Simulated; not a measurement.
Gradients and hyperfine constants around a point defect in SnO2 with nitrogen replacing O

Defect: nitrogen replacing O, neutral cell, 24 atoms; a supercell of SnO2 (rutile type, P4_2/mnm) built from a refined structure from the COD, with all atoms left at the host's positions.

Space group Fmm2 (No. 42); a = 6.3730, b = 13.4011, c = 13.4011 Å.

```csv
site,Wyckoff,site symmetry,x,y,z
Sn1,4a,mm2,0.0000,0.0000,0.0000
Sn2,4a,mm2,0.5000,0.0000,0.0000
Sn3,8c,m..,0.0000,0.7500,0.7500
Sn5,8d,.m.,0.7500,0.0000,0.7500
Sn7,8b,..2,0.7500,0.2500,0.0000
N,4a,mm2,0.0000,0.0000,0.8465
O10,4a,mm2,0.5000,0.0000,0.8465
O11,8c,m..,0.0000,0.7500,0.5965
O13,16e,1,0.7500,0.8465,0.7500
O15,16e,1,0.7500,0.0964,0.0000
O17,4a,mm2,0.0000,0.0000,0.6536
O18,4a,mm2,0.5000,0.0000,0.6536
O19,8c,m..,0.5000,0.7500,0.9036
```

One atom of each set is listed; the run and its k-mesh use a cell of 24 atoms with edges of 7.42, 7.42, 7.42 Å.

All values are calculated (DFT, PBE, plane waves and PAW, scalar-relativistic, collinear spin, 420 eV cutoff, Γ-centred 4×4×4 k-points, Fermi–Dirac smearing 0.01 eV), not measured. Start moments as typed (μB): 1 on each N, none on the rest.

V_zz is the principal component of the electric field gradient with the largest magnitude, η = (V_xx − V_yy)/V_zz and C_Q = eQV_zz/h.

Moments used: Q(14N) = 20.44 mb; Q(17O) = -25.58 mb. A dash for C_Q marks nuclei without such a moment.

A_iso = (2μ₀/3) g_e μB g_N μN ρ_s(0)/(2S h), the Fermi-contact part, from the all-electron spin density at the nucleus; none is given for heavy atoms that carry spin.

The last gradient column comes from a run on the pure host: its own cell of 6 atoms at the same lattice, PBE, 7×7×10 k-points, atoms as given. Small differences can come from the two k-meshes. The host run has forces up to 0.3 eV/Å, so its positions are off equilibrium and its gradients hang on them. Its pressure is 11 GPa.

Question: What gradients do the nuclei at and around the defect feel?

Answer: The cell carries 1 unpaired electron (S = 1/2).

```
site  atoms alike  distance (Å)  to the next image (Å)  V_zz (10²¹ V/m²)     η  C_Q (MHz)  V_zz (η) in the pure host  m (μB)    A_iso (MHz)
   N            1          0.00                   6.37              7.67  0.06       3.79            O -10.50 (0.10)    0.64     21.7 (14N)
 Sn5            2          2.05                   4.95             -9.56  0.02          –               -5.62 (0.90)    0.00  282.1 (119Sn)
 Sn1            1          2.06                   5.63              9.01  0.47          –               -5.62 (0.90)    0.00  261.0 (119Sn)
 O17            1          2.59                   5.20             -9.28  0.03       5.74              -10.50 (0.10)    0.01      4.5 (17O)
 O15            4          2.91                   5.08            -10.03  0.13       6.20              -10.50 (0.10)    0.01     -0.2 (17O)
 O13            4          2.91                   5.08            -10.08  0.04       6.23              -10.50 (0.10)    0.02     -1.7 (17O)
 Sn7            2          4.24                   4.24              5.54  0.95          –               -5.62 (0.90)    0.00   18.8 (119Sn)
 O11            2          4.74                   4.74            -10.52  0.11       6.51              -10.50 (0.10)    0.00     -0.6 (17O)
```

The nearest sites are listed, then the nearest (where missing) and the farthest of each element: 8 of 13 sites, with |V_zz| up to 10.33 on the others.

Against the pure host, among the host's own atoms, the gradient tensor moves most on Sn5 at 2.05 Å, by 7.05 along its most changed direction (V_zz from -5.62 to -9.56); on O11, the farthest listed (4.74 Å), it moves by 0.10. On Sn1 and Sn7 the largest value lies along another axis than in the host, so the two V_zz can't be compared directly.

The impurity has 3 Sn at 2.05–2.06 Å.

The defect repeats with the cell of 24 atoms, so it feels its images. Sn7 and O11 lie about as near to a second image as to the first, so V_zz and η there (zeros too) aren't those beside a lone defect. Without spin–orbit coupling (the program notes it for Sn) the gradients can shift by some per cent, and by up to a factor of two as the program warns. The cell keeps the host's lattice, and with the defect in it the PBE pressure is 13 GPa. The neighbours have not yet relaxed around the defect (largest force 0.85 eV/Å), and relaxing can change the values around it severalfold. Where η is near 1 the sign of V_zz means little. Semilocal functionals spread defect spins too far and underestimate core polarisation.

Hardware: 4 threads of Arm Neoverse V2 (aarch64; 8 cores open to the job, memory cap 8.0 GiB, no GPU), a shared host with a load of 0.5 a core. Wall time 68 s, CPU time 4.4 min, peak memory 1.6 GiB.
